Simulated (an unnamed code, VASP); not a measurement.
One calculation of BaO, two programs

```
Ba O
1.0
     3.81274    0.00000    0.00000
    -1.90637    3.30193    0.00000
     0.00000    0.00000    6.64326
Ba O
2 2
Direct
  0.33333 0.66667 0.25000
  0.66667 0.33333 0.75000
  0.00000 0.00000 0.50000
  0.00000 0.00000 0.00000
```

The cell comes from a database or a generator and needn't be the stable form of this composition.

Alike in both runs: functional PBE; k mesh 9 × 9 × 4; occupations gaussian, width 0.02 eV; no spin polarisation.

The unnamed code relaxed the structure, and its values are those at the end. VASP's run is a single point on that final structure, the one shown.

|  | VASP | unnamed code |
| --- | --- | --- |
| version | VASP 6.6.1 | unnamed code |
| potentials or method | VASP PAW PBE potentials, release 64 (Ba_sv, O) | scalar-relativistic, plane waves, PAW |
| plane-wave cutoff (eV) | 520 | 520 |
| valence electrons in the cell | 32 | 32 |

|  | VASP | unnamed code | unnamed code less VASP |
| --- | --- | --- | --- |
| gap on the k mesh at the Fermi level (eV) | 2.42 | 2.56 | +0.136 |
| least direct gap on the mesh (eV) | 2.50 | 2.61 | +0.109 |
| pressure (GPa) | 1.7 | 0.0 | -1.70 |

Caveats: spin-orbit coupling is left out, which moves the levels of the heavy elements; an odd mesh through Γ misses points on the zone boundary, where band edges often lie.

Cost of the runs:

|  | unnamed code | VASP |
| --- | --- | --- |
| wall time | 12 s | not given |
| run on | 1 thread | 1 core |
| processor | Intel Xeon 6975P-C (Granite Rapids) | Intel Xeon Platinum 8259CL (Skylake/Cascade Lake) |
| launch command | `dft run input.yaml --threads 1 --pin off --max-ram 2048MiB --backend cpu --events-out ev --progress --plain --runs-dir out` | `mpirun -np 1 vasp_std > vasp.out` |

Each time is that of a single run on a shared host, so it is rough. The unnamed code's time covers its whole relaxation, of 4 steps. The unnamed code was a development build.
